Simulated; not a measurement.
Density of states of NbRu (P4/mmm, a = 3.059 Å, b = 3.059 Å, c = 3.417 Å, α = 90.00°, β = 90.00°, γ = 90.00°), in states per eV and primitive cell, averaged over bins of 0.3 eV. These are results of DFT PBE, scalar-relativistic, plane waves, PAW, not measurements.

Settings: cutoff 420 eV, Γ-centred mesh 14×14×12 on the computed 2-atom cell, Gaussian smearing of 0.10 eV; no spin polarisation.

The cell is relaxed at this level. The states (both spins) are summed by tetrahedra on a 21×21×18 mesh at the self-consistent density. Energies are bin centres; the table starts no lower than −8 eV and ends at 6 eV, or lower where the solved bands end.

It is a metal at this level.

```
E − E_F (eV) total Ru 4d Nb 4d Nb 5s Ru 5s
       -7.10   0.05   0.00   0.00   0.03   0.02
       -6.80   0.10   0.00   0.00   0.05   0.04
       -6.50   0.14   0.00   0.00   0.07   0.05
       -6.20   0.17   0.00   0.00   0.08   0.06
       -5.90   0.22   0.01   0.01   0.10   0.08
       -5.60   0.31   0.03   0.03   0.12   0.10
       -5.30   0.96   0.29   0.29   0.17   0.16
       -5.00   2.10   0.83   0.68   0.26   0.25
       -4.70   2.57   1.16   0.85   0.25   0.24
       -4.40   3.36   1.72   1.14   0.23   0.21
       -4.10   3.27   1.81   1.11   0.17   0.12
       -3.80   2.36   1.41   0.81   0.06   0.05
       -3.50   2.63   1.71   0.81   0.02   0.04
       -3.20   3.85   2.55   1.18   0.01   0.04
       -2.90   2.59   1.70   0.80   0.02   0.04
       -2.60   2.70   1.80   0.72   0.05   0.08
       -2.30   3.65   2.41   0.90   0.09   0.17
       -2.00   3.04   1.86   0.86   0.12   0.11
       -1.70   2.12   1.18   0.64   0.13   0.09
       -1.40   1.80   1.12   0.45   0.09   0.06
       -1.10   1.07   0.60   0.31   0.06   0.04
       -0.80   0.78   0.36   0.30   0.04   0.03
       -0.50   1.07   0.48   0.47   0.04   0.04
       -0.20   1.92   0.86   0.89   0.06   0.04
        0.10   2.77   1.08   1.50   0.07   0.04
        0.40   2.57   0.93   1.49   0.06   0.02
        0.70   2.98   1.19   1.64   0.06   0.02
        1.00   2.44   0.90   1.39   0.03   0.04
        1.30   3.28   1.09   1.98   0.03   0.08
```

The columns after the total are the main Löwdin projections on the occupied valence shells of the potentials; 2 others are left out. The rest of the total lies in those, in shells that are empty in the free atom, which aren't projected, and between the atoms.

Run times: 3 timed runs behind this took 4.8 to 24 s of wall time each, on 1 to 4 threads (processor not recorded). For example: PBE single point, 24 s on one thread. The program was a development build.
